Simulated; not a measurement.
# Te3As2 (Kalgoorlieite) (C2/m): a series of runs

The runs below take Te3As2 (Kalgoorlieite) through band structure, with PBEsol, r2SCAN.

All numbers are computed with an electronic-structure code; they aren't measurements. Logs are shortened: lines on timing, memory, paths and dates and some standing lists are left out, and cuts for length are marked.

## Step 1: The structure

The structure is monoclinic, space group C2/m (No. 12). Conventional cell: a = 14.357 Å, b = 4.020 Å, c = 9.899 Å, α = 90.00°, β = 95.11°, γ = 90.00°. Te (site symmetry m) is surrounded by 3 As at 2.76 to 2.82 Å. Around Te (site symmetry m) lie 3 As at 2.65 to 2.95 Å. Te (site symmetry m) is surrounded by 3 As at 2.74 to 2.99 Å. Around As (site symmetry m) lie 3 Te at 2.65 to 2.74 Å. As (site symmetry m) has 6 Te at 2.76 to 2.99 Å as nearest neighbours.

## Step 2: Band structure, PBEsol

input.yaml reads:

```yaml
crystal:
  lattice:
    - [7.17865, -2.00995, 0.0]
    - [7.17865, 2.00995, 0.0]
    - [-0.8811692412, 0.0, 9.859702925]
  atoms:
    - { symbol: Te, position: [0.6256, 0.6256, 0.9645] }
    - { symbol: Te, position: [0.3744, 0.3744, 0.0355] }
    - { symbol: Te, position: [0.2223, 0.2223, 0.661] }
    - { symbol: Te, position: [0.7777, 0.7777, 0.339] }
    - { symbol: Te, position: [0.9711, 0.9711, 0.7132] }
    - { symbol: Te, position: [0.0289, 0.0289, 0.2868] }
    - { symbol: As, position: [0.3867, 0.3867, 0.5594] }
    - { symbol: As, position: [0.6133, 0.6133, 0.4406] }
    - { symbol: As, position: [0.7974, 0.7974, 0.8592] }
    - { symbol: As, position: [0.2026, 0.2026, 0.1408] }
hamiltonian:
  xc: pbesol
  pseudopotentials: { kind: paw }
kpoints:
  mp_grid: { grid: [7, 7, 3] }
  band_path:
    path:
      - [[0.0, 0.0, 0.0], [0.5, 0.5, -1.0], [0.0635098875, 0.0635098875, -1.3850471493], [0.5, 0.5, -0.5], [0.7327953914, 0.2672046086, -0.5]]
      - [[0.2672046086, -0.2672046086, 0.5], [0.0, 0.0, 0.5], [0.9364901125, 0.9364901125, 0.3850471493]]
      - [[0.5, 0.5, -1.0], [0.6937890436, 0.3062109564, -1.0]]
      - [[0.3062109564, -0.3062109564, 0.0], [0.0, 0.0, 0.0], [0.5, 0.0, -0.5]]
      - [[0.5, 0.0, 0.0], [0.0, 0.0, 0.0]]
    npoints: 10
scf:
  occupations: { method: fermi_dirac, width: 0.05 }
  n_extra_bands: 25
output:
  forces: true
  stress: true
  eigenvalues: true
  fatbands: true
  write_density: true
  write_potential: true
  elf: true
  volumetric_format: npy
```

Potentials or basis: built-in PAW.

Run with:

```
$ dft run input.yaml --threads 4 --pin off --max-ram 11264MiB --backend cpu --events-out ev --progress --plain --runs-dir out
```

Standard output:

```text
Warning: RAYON_NUM_THREADS=4 ignored (pool sized by the plan → 4); use --threads N
scf.n_extra_bands = 25 over 78 filled bands (N_el = 156.0): the run solves 103 bands
Engine: dft, aarch64-unknown-linux-gnu
Pseudopotentials: kind: paw
Pseudopotential: Te, paw, valence charge 16, recommended cutoff 420 eV (normal), Te.paw
Pseudopotential: As, paw, valence charge 15, recommended cutoff 420 eV (normal), As.paw
Functional definition: PBEsol
  exchange = pbesol_x
  correlation = pbesol_c
Crystal: 10 atoms, lattice volume = 284.526 Å³
Basis set: ecut = 420 eV, 5571 PW (Γ), exchange–correlation on 100×100×144 points (8 copies of the dense FFT grid, shifted against one another)
Bands: 103, of which v1, the nominal top of the filled ones, is band 78 counted from 1 (77 counted from 0)
Symmetry: 4 space group operations
Space group: C2/m (ITA 12), of the structure as read, at distance tolerance 6.6e-5 Å
k-points: 44 of 147
Non-local potential: Te, projectors of the file, l = 0: 2, l = 1: 2, l = 2: 2, l = 3: 2
Non-local potential: As, projectors of the file, l = 0: 2, l = 1: 2, l = 2: 3, l = 3: 1
PAW form: soft (Blöchl's): semilocal exchange-correlation on the pseudo side does not see the compensation charge
PAW frozen core: Te, regenerated for the run's functional, and the local potential with it (the file was generated under x = pbe(κ = 0.804, μ = 0.2195149727645171), c = pbe(β = 0.06672455060314922))
PAW frozen core: As, regenerated for the run's functional, and the local potential with it (the file was generated under x = pbe(κ = 0.804, μ = 0.2195149727645171), c = pbe(β = 0.06672455060314922))
PAW one-centre angular grid: Te, 590 points (default); XC on 64 Gauss nodes
PAW one-centre angular grid: As, 590 points (default); XC on 64 Gauss nodes
Initial density: superposition of atomic densities (neutral atoms: chi_scale 0, normalization atom), corrected by the library's trained network
Initial wavefunctions: pseudopotential atomic-orbital guess
Functional: x = pbesol(κ = 0.804, μ = 0.12345679012345678), c = pbesol(β = 0.046)
SCF iter   1: F=—  HF=-60661.279966 eV  |F-HF|=—  |Δ(HF+E_count)|=         —  Δρ=2.21e-3  dr2=2.53e-2  ethr=1.77e-3  ⟨swp⟩=6.2  Hψ=18010  notcnv=0  defer=432
preconditioner: auto → Resta (q_TF=auto, 2.468 Å⁻¹)  ε∞=3.5  [insulator: Δε(μ)=0.447 eV  Ē_g=10.430 eV  σ=0.050 eV  W_gap=0.98  n_scr=66 (ndim 8)  ℏωp=16.5 eV  f_vac=0.017  D(μ)=0.04/eV (n_scr^D=0)  ε∞_Penn≈3.5]
SCF iter   2: F=—  HF=-60661.270824 eV  |F-HF|=—  |Δ(HF+E_count)|=   9.14e-3  Δρ=1.17e-3  dr2=4.90e-3  ethr=1.62e-5  ⟨swp⟩=2.0  Hψ=6593  notcnv=0  defer=506
SCF iter   3: F=—  HF=-60661.270727 eV  |F-HF|=—  |Δ(HF+E_count)|=   9.66e-5  Δρ=5.90e-4  dr2=1.62e-3  ethr=3.14e-6  ⟨swp⟩=3.0  Hψ=7301  notcnv=0  defer=506
SCF iter   4: F=—  HF=-60661.270865 eV  |F-HF|=—  |Δ(HF+E_count)|=   1.37e-4  Δρ=2.04e-4  dr2=1.91e-4  ethr=1.04e-6  ⟨swp⟩=2.0  Hψ=4468  notcnv=0  defer=506
SCF iter   5: F=—  HF=-60661.270911 eV  |F-HF|=—  |Δ(HF+E_count)|=   4.66e-5  Δρ=6.56e-5  dr2=2.70e-5  ethr=1.22e-7  ⟨swp⟩=2.0  Hψ=4780  notcnv=0  defer=506
SCF iter   6: F=—  HF=-60661.270989 eV  |F-HF|=—  |Δ(HF+E_count)|=   7.72e-5  Δρ=2.18e-5  dr2=1.66e-6  ethr=1.73e-8  ⟨swp⟩=2.0  Hψ=5015  notcnv=0  defer=506
SCF iter   7: F=—  HF=-60661.270990 eV  |F-HF|=—  |Δ(HF+E_count)|=   1.36e-6  Δρ=7.51e-6  dr2=2.39e-7  ethr=1.07e-9  ⟨swp⟩=2.0  Hψ=6017  notcnv=0  defer=506
SCF iter   8: F=-60661.270990 eV  HF=-60661.270990 eV  |F-HF|=1.62e-9  |Δ(HF+E_count)|=   1.48e-8  Δρ=2.71e-6  dr2=4.00e-8  ethr=6.41e-11  ⟨swp⟩=17.7  Hψ=36852  notcnv=0
SCF 1 converged in 8 iterations: F = -60661.270990 eV  dr2 = 4.00e-8
NSCF: frozen V_eff on 105 k-points
SCF converged after 8 iterations
Free energy (F): -60661.270990 eV
Harris-Foulkes:  -60661.270990 eV  (|F-HF|=1.62e-9)
Internal energy: -60661.270284 eV  (E = F + TS)
E sigma→0 (E₀):  -60661.270637 eV
Entropy (-TS):   -0.000706 eV (-0.071 meV/atom)
Fermi energy:    9.368184 eV
--- Per-component energies (eV) ---
  E_band       = -2534.388102
  E_kinetic    = 1491.425462
  E_local      = -14983.548454  (includes V_loc(G=0)·N_el)
  E_nonlocal   = -4521.864169
  E_hartree    = 8884.744202
  E_xc         = -1054.413632
  E_vxc        = -940.707628  (∫ρ·V_xc dr)
  E_paw        = -34675.153154  (= ΣΔE_a)
  E_vpaw       = -1349.184220  (= ΣTr[D̂ρ^β])
  E_aug_tail   = -0.001107  (compensation charges beyond the density's cutoff)
  E_ewald      = -15808.574038
  E_core_change = 6.114606  (= ΣΔE_core)
  E_smearing   = -0.000706  (= −TS)
  E_closure    = -0.000000  (closes the sum)
  Σ components = -60661.270990   (vs F -60661.270990, Δ=0.00e0)
--- Forces (eV/Å), atoms counted from 1 ---
  atom   1  Te     0.03751424     0.00000000     0.00060902
  atom   2  Te    -0.03751424     0.00000000    -0.00060902
  atom   3  Te    -0.10341852     0.00000000     0.03697982
  atom   4  Te     0.10341852     0.00000000    -0.03697982
  atom   5  Te    -0.07517162     0.00000000     0.10301046
  atom   6  Te     0.07517162     0.00000000    -0.10301046
  atom   7  As    -0.00707725     0.00000000    -0.15741683
  atom   8  As     0.00707725     0.00000000     0.15741683
  atom   9  As     0.02971351     0.00000000    -0.09599655
  atom  10  As    -0.02971351     0.00000000     0.09599655
  max |Σ_I F_I| component: 1.39e-17 eV/Å
--- Stress (GPa, compression-positive) ---
       -0.763679       0.000000      -0.228545
        0.000000      -0.651980       0.000000
       -0.228545       0.000000      -0.855167
  P = ⅓ Tr σ = -0.7569 GPa (-7.569 kbar)
--- Band table (eV; the first three rows and the last of 44) ---
  k-point 0: bands = ["-27.7165", "-27.7165", "-27.7112", "-27.7112", "-27.6206", "-27.6205", "-27.6074", "-27.6073", "-27.5997", "-27.5995", "-27.5813", "-27.5813", "-27.5755", "-27.5734", "-27.5516", "-27.5506", "-27.5367", "-27.5298", "-27.5256", "-27.5247", "-27.5190", "-27.5186", "-27.5157", "-27.5151", "-27.5110", "-27.5107", "-27.4755", "-27.4738", "-27.4724", "-27.4717", "-26.9929", "-26.9926", "-26.9905", "-26.9904", "-26.9578", "-26.9577", "-26.9526", "-26.9522", "-26.9510", "-26.9506", "-26.9485", "-26.9466", "-26.9430", "-26.9425", "-26.9381", "-26.9373", "-26.9366", "-26.9365", "-26.9319", "-26.9314", "-4.8069", "-3.8340", "-3.7246", "-2.4953", "-2.1153", "-1.9578", "-0.6054", "0.0747", "0.1815", "0.8708", "3.4182", "5.3920", "5.4002", "5.5143", "5.7776", "6.2284", "6.2546", "6.7030", "6.8028", "7.1178", "7.2710", "7.9534", "8.3580", "8.4163", "8.4818", "8.5367", "8.7021", "8.7085", "10.2218", "10.4761", "10.7506", "10.9500", "10.9573", "11.0189", "11.1054", "11.2492", "11.3837", "11.6675", "12.0021", "12.7031", "12.7108", "14.6135", "14.9277", "15.0043", "15.5401", "15.8342", "16.4387", "16.6487", "16.6501", "16.8245", "16.8419", "16.8852", "17.6388"]
  k-point 1: bands = ["-27.7165", "-27.7165", "-27.7112", "-27.7112", "-27.6206", "-27.6205", "-27.6074", "-27.6073", "-27.5997", "-27.5995", "-27.5813", "-27.5813", "-27.5755", "-27.5734", "-27.5516", "-27.5506", "-27.5367", "-27.5298", "-27.5256", "-27.5247", "-27.5190", "-27.5186", "-27.5157", "-27.5151", "-27.5110", "-27.5107", "-27.4756", "-27.4737", "-27.4724", "-27.4717", "-26.9929", "-26.9926", "-26.9905", "-26.9904", "-26.9578", "-26.9577", "-26.9526", "-26.9522", "-26.9513", "-26.9500", "-26.9488", "-26.9466", "-26.9430", "-26.9425", "-26.9382", "-26.9373", "-26.9366", "-26.9365", "-26.9319", "-26.9315", "-4.6803", "-4.3109", "-3.3279", "-2.4612", "-2.0694", "-1.8550", "-1.0397", "-0.2214", "0.5951", "1.0406", "3.6568", "4.3695", "5.3435", "5.8857", "5.9865", "6.1626", "6.5128", "6.6326", "6.7145", "7.3842", "7.5626", "7.9246", "8.0551", "8.1405", "8.4705", "8.8733", "8.8783", "9.1389", "9.5834", "10.3175", "10.3583", "10.6066", "10.7504", "11.0869", "11.4157", "11.4644", "11.7147", "11.7628", "11.9754", "12.4104", "13.1430", "13.9581", "14.8737", "15.1787", "15.8018", "15.8544", "16.2127", "16.2298", "16.8574", "16.9731", "17.2763", "17.3178", "17.5955"]
  k-point 2: bands = ["-27.7162", "-27.7161", "-27.7105", "-27.7104", "-27.6207", "-27.6207", "-27.6073", "-27.6072", "-27.5998", "-27.5995", "-27.5814", "-27.5813", "-27.5754", "-27.5736", "-27.5517", "-27.5508", "-27.5362", "-27.5298", "-27.5257", "-27.5248", "-27.5190", "-27.5185", "-27.5155", "-27.5150", "-27.5105", "-27.5103", "-27.4755", "-27.4739", "-27.4718", "-27.4711", "-26.9929", "-26.9926", "-26.9910", "-26.9909", "-26.9578", "-26.9576", "-26.9533", "-26.9529", "-26.9507", "-26.9502", "-26.9484", "-26.9467", "-26.9431", "-26.9427", "-26.9383", "-26.9372", "-26.9370", "-26.9363", "-26.9317", "-26.9313", "-4.6389", "-3.6956", "-3.5800", "-2.3486", "-2.0686", "-1.8259", "-0.7951", "-0.0465", "0.0884", "0.8018", "3.6024", "4.8910", "5.0183", "5.2982", "5.5232", "5.6001", "5.8618", "6.1273", "6.4532", "7.2899", "7.5504", "7.8085", "7.9577", "8.1604", "8.4320", "8.6226", "8.8001", "9.0703", "10.2791", "10.4649", "10.5580", "10.8701", "11.0405", "11.1432", "11.4319", "11.5362", "11.9081", "12.1240", "12.3359", "12.4163", "13.4699", "14.4607", "14.8515", "14.9872", "15.2222", "15.3490", "15.8899", "16.2560", "16.7930", "17.0201", "17.1429", "17.4701", "17.5342"]
  k-point 43: bands = ["-27.7162", "-27.7161", "-27.7105", "-27.7104", "-27.6208", "-27.6207", "-27.6068", "-27.6065", "-27.6001", "-27.5998", "-27.5815", "-27.5815", "-27.5755", "-27.5737", "-27.5517", "-27.5508", "-27.5338", "-27.5323", "-27.5266", "-27.5239", "-27.5197", "-27.5177", "-27.5154", "-27.5150", "-27.5106", "-27.5103", "-27.4755", "-27.4739", "-27.4718", "-27.4711", "-26.9928", "-26.9927", "-26.9911", "-26.9908", "-26.9577", "-26.9576", "-26.9532", "-26.9529", "-26.9513", "-26.9501", "-26.9481", "-26.9467", "-26.9430", "-26.9428", "-26.9383", "-26.9372", "-26.9370", "-26.9363", "-26.9316", "-26.9313", "-4.3403", "-4.0287", "-3.5142", "-2.4642", "-2.2866", "-1.8292", "-1.0374", "-0.2829", "0.8001", "1.3412", "4.3996", "4.5802", "4.8301", "5.3115", "5.4999", "5.7444", "6.1005", "6.2345", "6.6220", "6.8163", "6.9465", "7.1985", "7.3813", "7.6641", "8.1793", "8.3056", "8.5737", "8.6373", "10.3979", "10.4190", "10.6558", "10.8481", "11.1737", "11.4902", "11.6254", "11.8103", "11.9689", "12.4462", "13.1989", "13.6248", "13.7706", "14.1929", "14.2797", "14.4647", "15.2099", "15.7695", "16.3019", "16.7045", "17.3631", "17.6304", "17.6458", "17.7213", "17.8220"]
```

Wall time 65 s (4 threads of Arm Neoverse V2, shared host); peak memory 2.2 GiB.

Results:

```
Free energy             : -60661.2710 eV
Pressure                : -0.8 GPa
Largest force           : 0.158 eV/Å
Band gap on the k mesh  : 0.43 eV, indirect (least direct gap 0.44 eV)
Band gap along the path : 0.40 eV, indirect (least direct gap 0.49 eV)
```

Forces in eV/Å, atoms in the order of the input:
```
Te   0.038  0.000  0.001
Te  -0.038  0.000 -0.001
Te  -0.103  0.000  0.037
Te   0.103  0.000 -0.037
Te  -0.075  0.000  0.103
Te   0.075  0.000 -0.103
As  -0.007  0.000 -0.157
As   0.007  0.000  0.157
As   0.030  0.000 -0.096
As  -0.030  0.000  0.096
```

Stress tensor (GPa, compression positive):
```
-0.76  0.00 -0.23
 0.00 -0.65  0.00
-0.23  0.00 -0.86
```

Levels at the corners of the path, in eV from the valence-band top:
| point | band 76 | band 77 | band 78 | band 79 | band 80 | band 81 |
| --- | --- | --- | --- | --- | --- | --- |
| Γ | -0.59 | -0.43 | -0.42 | 1.09 | 1.35 | 1.62 |
| Y | -0.88 | -0.67 | -0.53 | 0.44 | 0.72 | 1.64 |
| F | -0.33 | -0.24 | 0.00 | 0.49 | 1.05 | 1.16 |
| L | -0.32 | -0.25 | -0.13 | 0.40 | 0.49 | 0.93 |
| I | -0.98 | -0.65 | -0.63 | 1.02 | 1.02 | 1.39 |
| I1 | -0.98 | -0.65 | -0.63 | 1.02 | 1.02 | 1.39 |
| Z | -0.32 | -0.21 | -0.19 | 0.75 | 0.83 | 1.19 |
| F1 | -0.33 | -0.24 | 0.00 | 0.49 | 1.05 | 1.16 |
| Y | -0.88 | -0.67 | -0.53 | 0.44 | 0.72 | 1.64 |
| X1 | -1.26 | -1.24 | -0.41 | 0.86 | 1.87 | 2.07 |
| X | -1.26 | -1.24 | -0.41 | 0.86 | 1.87 | 2.07 |
| Γ | -0.59 | -0.43 | -0.42 | 1.09 | 1.35 | 1.62 |
| N | -0.83 | -0.82 | -0.36 | 0.85 | 0.91 | 1.40 |
| M | -1.16 | -0.80 | -0.77 | 1.00 | 1.48 | 1.51 |
| Γ | -0.59 | -0.43 | -0.42 | 1.09 | 1.35 | 1.62 |

Caveat: spin-orbit coupling is left out, which moves the levels of the heavy elements; the PAW data sets come from PBE, with cores solved anew for the run's functional, which leaves a small shift of forces and pressure. Expect the measured gap to be larger: semilocal functionals such as PBEsol lack the derivative discontinuity.

## Step 3: Band structure, r2SCAN

input.yaml, as its differences from that of step 2:

```diff
@@ -17,3 +17,3 @@
 hamiltonian:
-  xc: pbesol
+  xc: r2scan
   pseudopotentials: { kind: paw }
@@ -36,3 +36,3 @@
   eigenvalues: true
-  fatbands: true
+  fatbands: false
   write_density: true
```

Potentials or basis: built-in PAW.

Run with:

```
$ dft run input.yaml --threads 4 --pin off --max-ram 11264MiB --backend cpu --events-out ev --progress --plain --runs-dir out
```

It took 74 s on 4 threads of Arm Neoverse V2, shared host; peak memory 3.4 GiB.

The run converged. Its results:

* Free energy: -61427.1303 eV
* Pressure: 1.3 GPa
* Largest force: 0.135 eV/Å
* Band gap on the k mesh: 0.55 eV, indirect (least direct gap 0.61 eV)
* Band gap along the path: 0.51 eV, indirect (least direct gap 0.64 eV)

Forces in eV/Å, atoms in the order of the input:
```
Te   0.120  0.000  0.027
Te  -0.120  0.000 -0.027
Te   0.053  0.000  0.042
Te  -0.053  0.000 -0.042
Te  -0.135  0.000 -0.010
Te   0.135  0.000  0.010
As  -0.041  0.000  0.037
As   0.041  0.000 -0.037
As  -0.032  0.000 -0.038
As   0.032  0.000  0.038
```

Stress tensor (GPa, compression positive):
```
 1.23  0.00 -0.09
 0.00  1.32  0.00
-0.09  0.00  1.34
```

Levels at the corners of the path, in eV from the valence-band top:
```
point  band 74  band 75  band 76  band 77  band 78  band 79  band 80  band 81  band 82  band 83
    Γ    -0.78    -0.76    -0.68    -0.51    -0.48     1.24     1.46     1.63     1.91     1.94
    Y    -1.12    -0.96    -0.94    -0.81    -0.67     0.52     0.85     1.72     1.80     2.14
    F    -0.97    -0.88    -0.41    -0.36    -0.02     0.64     1.14     1.16     1.53     1.83
    L    -1.19    -0.74    -0.38    -0.35    -0.14     0.51     0.62     0.93     1.54     1.94
    I    -1.82    -1.28    -1.06    -0.73    -0.72     1.13     1.16     1.53     1.79     1.83
   I1    -1.82    -1.28    -1.06    -0.73    -0.72     1.13     1.16     1.53     1.79     1.83
    Z    -0.81    -0.48    -0.40    -0.32    -0.29     0.85     0.95     1.19     1.51     1.70
   F1    -0.97    -0.88    -0.41    -0.36    -0.02     0.64     1.14     1.16     1.53     1.83
    Y    -1.12    -0.96    -0.94    -0.81    -0.67     0.52     0.85     1.72     1.80     2.14
   X1    -2.15    -1.55    -1.37    -1.32    -0.48     1.00     1.97     2.22     2.38     2.65
    X    -2.15    -1.55    -1.37    -1.32    -0.48     1.00     1.97     2.22     2.38     2.65
    Γ    -0.78    -0.76    -0.68    -0.51    -0.48     1.24     1.46     1.63     1.91     1.94
    N    -1.35    -1.28    -0.96    -0.93    -0.42     0.97     1.03     1.54     1.92     2.00
    M    -1.89    -1.32    -1.26    -0.88    -0.83     1.10     1.62     1.64     2.19     2.60
    Γ    -0.78    -0.76    -0.68    -0.51    -0.48     1.24     1.46     1.63     1.91     1.94
```

Caveat: spin-orbit coupling is left out, which moves the levels of the heavy elements; the PAW data sets come from PBE, with cores solved anew for the run's functional, which leaves a small shift of forces and pressure.
